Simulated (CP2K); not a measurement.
# NbRu (P4/mmm) in CP2K: reference runs

Reference runs on NbRu: the cell as given and a disturbed copy.

All numbers are computed with CP2K 2026.2; they aren't measurements. Logs are shortened: lines on timing, memory, paths and dates and some standing lists are left out, and cuts for length are marked.

**1. Starting point**

It takes space group P4/mmm (No. 123, tetragonal). Conventional cell: a = 3.000 Å, b = 3.000 Å, c = 3.380 Å, α = 90.00°, β = 90.00°, γ = 90.00°. Ru (site symmetry 4/mmm) has 8 Nb at 2.71 Å and 4 Ru at 3.00 Å as nearest neighbours. Nb (site symmetry 4/mmm) is surrounded by 8 Ru at 2.71 Å and 4 Nb at 3.00 Å.

**2. Single point, PBEsol**

nbru_scf.inp reads:

```
&GLOBAL
  PROJECT nbru_scf
  RUN_TYPE ENERGY_FORCE
  PRINT_LEVEL LOW
&END GLOBAL
&FORCE_EVAL
  METHOD QS
  STRESS_TENSOR ANALYTICAL
  &DFT
    BASIS_SET_FILE_NAME BASIS_MOLOPT_UZH
    POTENTIAL_FILE_NAME POTENTIAL_UZH
    &MGRID
      CUTOFF 450
      REL_CUTOFF 60
      NGRIDS 5
    &END MGRID
    &QS
      METHOD GPW
      EPS_DEFAULT 1.0E-10
    &END QS
    &KPOINTS
      SCHEME MONKHORST-PACK 9 9 8
      GAMMA_CENTERED T
      SYMMETRY T
      SYMMETRY_BACKEND SPGLIB
    &END KPOINTS
    &SCF
      SCF_GUESS ATOMIC
      EPS_SCF 1.0E-6
      MAX_SCF 100
      ADDED_MOS 16
      CHOLESKY OFF
      EPS_EIGVAL 1.0E-7
      &DIAGONALIZATION ON
        ALGORITHM STANDARD
      &END DIAGONALIZATION
      &MIXING ON
        METHOD BROYDEN_MIXING
        ALPHA 0.4
        BETA 1.5
        NBUFFER 8
      &END MIXING
      &SMEAR ON
        METHOD FERMI_DIRAC
        ELECTRONIC_TEMPERATURE 580.23
      &END SMEAR
    &END SCF
    &XC
      &XC_FUNCTIONAL
        &GGA_X_PBE_SOL
        &END GGA_X_PBE_SOL
        &GGA_C_PBE_SOL
        &END GGA_C_PBE_SOL
      &END XC_FUNCTIONAL
    &END XC
    &PRINT
      &KPOINTS ON
      &END KPOINTS
      &MULLIKEN ON
      &END MULLIKEN
      &MO ON
        ENERGIES T
        OCCUPATION_NUMBERS T
        &EACH
          QS_SCF 0
        &END EACH
        ADD_LAST NUMERIC
      &END MO
      &LOWDIN ON
      &END LOWDIN
      &HIRSHFELD ON
        SHAPE_FUNCTION DENSITY
      &END HIRSHFELD
    &END PRINT
  &END DFT
  &SUBSYS
    &CELL
      ABC 3.0000000000 3.0000000000 3.3800000000
      ALPHA_BETA_GAMMA 90.0000000000 90.0000000000 90.0000000000
      PERIODIC XYZ
    &END CELL
    &COORD
      Ru  1.5000000000 1.5000000000 1.6900000000
      Nb  0.0000000000 0.0000000000 0.0000000000
    &END COORD
    &KIND Ru
      BASIS_SET TZVP-MOLOPT-PBE-GTH-q16
      POTENTIAL GTH-PBE-q16
    &END KIND
    &KIND Nb
      BASIS_SET TZVP-MOLOPT-PBE-GTH-q13
      POTENTIAL GTH-PBE-q13
    &END KIND
    &PRINT
      &ATOMIC_COORDINATES ON
      &END ATOMIC_COORDINATES
      &CELL ON
      &END CELL
    &END PRINT
  &END SUBSYS
  &PRINT
    &FORCES ON
    &END FORCES
    &STRESS_TENSOR ON
    &END STRESS_TENSOR
  &END PRINT
&END FORCE_EVAL
```

Potentials or basis: POTENTIAL_UZH Ru GTH-PBE-q16, Nb GTH-PBE-q13; TZVP-MOLOPT-PBE-GTH basis.

On the command line:

```console
$ OMP_NUM_THREADS=1 cp2k.psmp -i nbru_scf.inp -o nbru_scf.out
```

nbru_scf.out:

```text

 CP2K| version string:                                       CP2K version 2026.2
 CP2K| Input file name                                              nbru_scf.inp

 GLOBAL| Force Environment number                                              1
 GLOBAL| Basis set file name                                    BASIS_MOLOPT_UZH
 GLOBAL| Potential file name                                       POTENTIAL_UZH
 GLOBAL| MM Potential file name                                     MM_POTENTIAL
 GLOBAL| Coordinate file name                                      __STD_INPUT__
 GLOBAL| Method name                                                        CP2K
 GLOBAL| Project name                                                   nbru_scf
 GLOBAL| Run type                                                   ENERGY_FORCE
 GLOBAL| FFT library                                                       FFTW3
 GLOBAL| Diagonalization library                                       ScaLAPACK
 GLOBAL| Cholesky decomposition library                                ScaLAPACK
 GLOBAL| DGEMM library                                                      BLAS
 GLOBAL| Direct generalized diagonalization requested                          F
 GLOBAL| Matrix multiplication library                                 ScaLAPACK
 GLOBAL| Global print level                                                  LOW
 GLOBAL| Total number of message passing processes                             1
 GLOBAL| Number of threads for this process                                    1
 GLOBAL| CPU model name                                                  UNKNOWN

 CELL| Volume [angstrom^3]:                                            30.420000
 CELL| Vector a [angstrom]:       3.000     0.000     0.000   |a| =     3.000000
 CELL| Vector b [angstrom]:       0.000     3.000     0.000   |b| =     3.000000
 CELL| Vector c [angstrom]:       0.000     0.000     3.380   |c| =     3.380000
 CELL| Angle (b,c), alpha [degree]:                                    90.000000
 CELL| Angle (a,c), beta  [degree]:                                    90.000000
 CELL| Angle (a,b), gamma [degree]:                                    90.000000
 CELL| Numerically orthorhombic:                                             YES
 CELL| Periodicity                                                           XYZ

 CELL_REF| Volume [angstrom^3]:                                        30.420000
 CELL_REF| Vector a [angstrom     3.000     0.000     0.000   |a| =     3.000000
 CELL_REF| Vector b [angstrom     0.000     3.000     0.000   |b| =     3.000000
 CELL_REF| Vector c [angstrom     0.000     0.000     3.380   |c| =     3.380000
 CELL_REF| Angle (b,c), alpha [degree]:                                90.000000
 CELL_REF| Angle (a,c), beta  [degree]:                                90.000000
 CELL_REF| Angle (a,b), gamma [degree]:                                90.000000
 CELL_REF| Numerically orthorhombic:                                         YES
 CELL_REF| Periodicity                                                       XYZ

 GENERATE|  Preliminary Number of Bonds generated:                             0
 GENERATE|  Achieved consistency in connectivity generation.

 *******************************************************************************
 *******************************************************************************
[... 138 lines left out ...]
  Self energy of the core charge distribution:               -274.72557586637828
  Core Hamiltonian energy:                                     63.61266867337564
  Hartree energy:                                              77.23138974479521
  Exchange-correlation energy:                                -16.78496733095448
  Electronic entropic energy:                                  -0.00091302015258
  Fermi energy:                                                 0.64129478378136

  Total energy:                                              -150.66739779857625
  Total energy (extrapolated to T->0):                       -150.66694128849997

 MO| EIGENVALUES AND OCCUPATION NUMBERS FOR K POINT 1
 MO|
 MO|  Index      Eigenvalue [a.u.]        Eigenvalue [eV]             Occupation
 MO|      1              -2.029522             -55.226111               2.000000
 MO|      2              -1.376891             -37.467105               2.000000
 MO|      3              -0.935368             -25.452646               2.000000
 MO|      4              -0.935335             -25.451768               2.000000
 MO|      5              -0.933501             -25.401847               2.000000
 MO|      6              -0.515580             -14.029633               2.000000
[... 504 lines left out ...]
 MO|     30               1.607054              43.730159               0.000000
 MO|     31               1.623980              44.190750               0.000000
 MO| Sum:                                                              28.001977
 MO| E(Fermi):            0.641295 a.u.         17.450519 eV

 [... the levels of further k-points ...]

 !-----------------------------------------------------------------------------!
                     Mulliken Population Analysis

 #  Atom  Element  Kind  Atomic population                           Net charge
       1     Ru       1         16.493181                             -0.493181
       2     Nb       2         12.506819                              0.493181
 # Total charge                             29.000000                 -0.000000

 !-----------------------------------------------------------------------------!

 !-----------------------------------------------------------------------------!
                           Hirshfeld Charges

  #Atom  Element  Kind  Ref Charge     Population                    Net charge
      1       Ru     1      16.000         16.106                        -0.106
      2       Nb     2      13.000         12.894                         0.106

  Total Charge                                                            0.000
 !-----------------------------------------------------------------------------!

 LOWDIN POPULATION ANALYSIS

 #  Atom  Element  Kind  Atomic population                           Net charge
       1     Ru       1         15.976157                              0.023843
       2     Nb       2         13.023843                             -0.023843
 # Total charge                             29.000000                 -0.000000

 ENERGY| Total FORCE_EVAL ( QS ) energy [hartree]           -150.667398446900080

 FORCES| Atomic forces [hartree/bohr]
 FORCES|   Atom     x               y               z               |f|
 FORCES|      1  6.20540559E-10  6.20696604E-10 -2.00129706E-12   8.77689503E-10
 FORCES|      2 -5.30112834E-11 -5.31484116E-11 -3.70001544E-11   8.36896723E-11
 FORCES| Sum     5.67529276E-10  5.67548192E-10 -3.90014515E-11
 FORCES| Total atomic force                                       8.03568007E-10

 STRESS| Analytical stress tensor [bar]
 STRESS|                        x                   y                   z
 STRESS|      x        8.30250134814E+04   4.23371578058E-04  -3.25166927458E-05
 STRESS|      y        4.23371578058E-04   8.30250134814E+04  -3.28947398568E-05
 STRESS|      z       -3.25166927458E-05  -3.28947398568E-05   6.32653771486E+04
 STRESS| 1/3 Trace                                             7.64384680371E+04
 STRESS| Determinant                                           4.36097915657E+14

 STRESS| Eigenvectors and eigenvalues of the analytical stress tensor [bar]
 STRESS|                        1                   2                   3
 STRESS| Eigenvalues   6.32653771486E+04   8.30250130580E+04   8.30250139048E+04
 STRESS|      x           0.000000001646      0.707106781187      0.707106781187
 STRESS|      y           0.000000001665     -0.707106781187      0.707106781187
 STRESS|      z           1.000000000000      0.000000000014     -0.000000002341
```

Run time: 88 s. Hardware: 1 thread of Arm Neoverse V2, shared host; peak memory 0.38 GiB.

Results:

| Item | Value |
| --- | --- |
| Free energy | -4099.8684 eV |
| Pressure | 7.6 GPa |
| Band gap on the k mesh | none (metal or under the smearing width) |
| Mulliken charges | Ru -0.49; Nb +0.49 e |
| Hirshfeld charges | Ru -0.11; Nb +0.11 e |

Caveat: Mulliken charges move with the basis; the potentials were made for another functional, which shifts forces and pressure; the basis of atomic orbitals isn't converged, which shifts pressures, moduli and gaps.

**3. Single point, PBEsol (atoms moved at random, drawn with an rms of 0.05 Å)**

Edit nbru_scf.inp of step 2 so:

```diff
@@ -44,3 +44,3 @@
         METHOD FERMI_DIRAC
-        ELECTRONIC_TEMPERATURE 580.23
+        ELECTRONIC_TEMPERATURE [K] 580.226
       &END SMEAR
@@ -77,4 +77,5 @@
     &CELL
-      ABC 3.0000000000 3.0000000000 3.3800000000
-      ALPHA_BETA_GAMMA 90.0000000000 90.0000000000 90.0000000000
+      A 3.0000000000 0.0000000000 0.0000000000
+      B 0.0000000000 3.0000000000 0.0000000000
+      C 0.0000000000 0.0000000000 3.3800000000
       PERIODIC XYZ
@@ -82,4 +83,4 @@
     &COORD
-      Ru  1.5000000000 1.5000000000 1.6900000000
-      Nb  0.0000000000 0.0000000000 0.0000000000
+      Ru  1.4928330000 1.5348840000 1.7246754200
+      Nb  -0.0353670000 -0.0094530000 -0.0318767800
     &END COORD
```

Potentials or basis: POTENTIAL_UZH Ru GTH-PBE-q16, Nb GTH-PBE-q13; TZVP-MOLOPT-PBE-GTH basis.

On the command line:

```console
$ OMP_NUM_THREADS=1 cp2k.psmp -i nbru_scf.inp -o nbru_scf.out
```

Wall time 2 min (1 thread of Arm Neoverse V2, shared host); peak memory 0.47 GiB.

It converged, with:

| Item | Value |
| --- | --- |
| Free energy | -4099.8505 eV |
| Pressure | 8.3 GPa |
| Largest force | 0.408 eV/Å |
| Band gap on the k mesh | none (metal or under the smearing width) |
| Mulliken charges | Ru -0.49; Nb +0.49 e |
| Hirshfeld charges | Ru -0.11; Nb +0.11 e |

Forces in eV/Å, atoms in the order of the input:
```
Ru  -0.150 -0.233 -0.299
Nb   0.151  0.233  0.299
```

Stress tensor (GPa, compression positive):
```
9.08 0.05 0.05
0.05 8.85 0.09
0.05 0.09 6.86
```

Levels at points of the mesh, in eV from the Fermi level:
```csv
k point,band 11,band 12,band 13,band 14,band 15,band 16,band 17,band 18
"(0.00, 0.00, 0.00)",-5.78,-2.41,-2.39,-1.37,0.25,1.72,3.94,4.12
"(0.00, 0.00, 0.50)",-4.12,-2.73,-1.67,-1.59,-0.71,0.14,0.64,0.66
```

Caveat: Mulliken charges move with the basis; the potentials were made for another functional, which shifts forces and pressure; the basis of atomic orbitals isn't converged, which shifts pressures, moduli and gaps.
